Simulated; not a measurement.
CdI₂: what symmetry allows forces and stress to be

```
Cd I
1.0
     4.24400    0.00000    0.00000
    -2.12200    3.67541    0.00000
     0.00000    0.00000    6.85900
Cd I
1 2
Direct
  0.00000 0.00000 0.00656
  0.33333 0.66667 0.24920
  0.66667 0.33333 0.75080
```

These are results of an electronic-structure code, DFT PBE, scalar-relativistic, plane waves, PAW, not measurements.

Plane waves to 420 eV, a k mesh through Γ of 9×9×4 on the computed 3-atom cell and Gaussian smearing (0.02 eV); no spin polarisation.

This distorted cell has space group P3m1, with 6 operations.

Problem. Without a calculation: in which directions can each atom feel a force?

Solution. A force must be left unchanged by every operation that keeps its atom in place, so it lies in the space that those operations leave fixed. Atoms that the group maps onto each other feel forces of one size.
| atom | site symmetry | operations at the site | equivalent to atom | allowed force (Cartesian) |
| --- | --- | --- | --- | --- |
| Cd1 | 3m. | 6 | 1 | along (0.00, 0.00, 1.00) |
| I2 | 3m. | 6 | 2 | along (0.00, 0.00, 1.00) |
| I3 | 3m. | 6 | 3 | along (0.00, 0.00, 1.00) |

That leaves 3 independent force components of 9, tied by 1 condition that the forces sum to zero, so 2 remain. A relaxation in this cell that keeps the symmetry moves the atoms in these directions alone.

Problem. And the stress tensor?

Solution. It must be invariant under the point group, which leaves 2 independent components: yz, xz, xy vanish; xx = yy.

Problem. Do the computed values obey this?

Solution. Yes. Forces (eV/Å):
```
Cd1  0.000  0.000 -0.231
I2   0.000  0.000  0.241
I3   0.000  0.000 -0.010
```

Stress (GPa, compression positive, xx yy zz yz xz xy): 1.87 1.87 1.87 0.00 0.00 0.00. The program imposes the same operations on density, forces and stress, so this confirms the analysis and is no independent test of the calculation.

  The cell holds layers, and where no dispersion correction was added their binding is poorly described.

The PBE single point behind this (3 atoms in its input) needed 28 s of wall time on one thread (processor not recorded). The command was `dft run input.yaml --threads 1 --pin off --max-ram 1331MiB --backend cpu --events-out ev --progress --plain --runs-dir out`. The program was a development build.
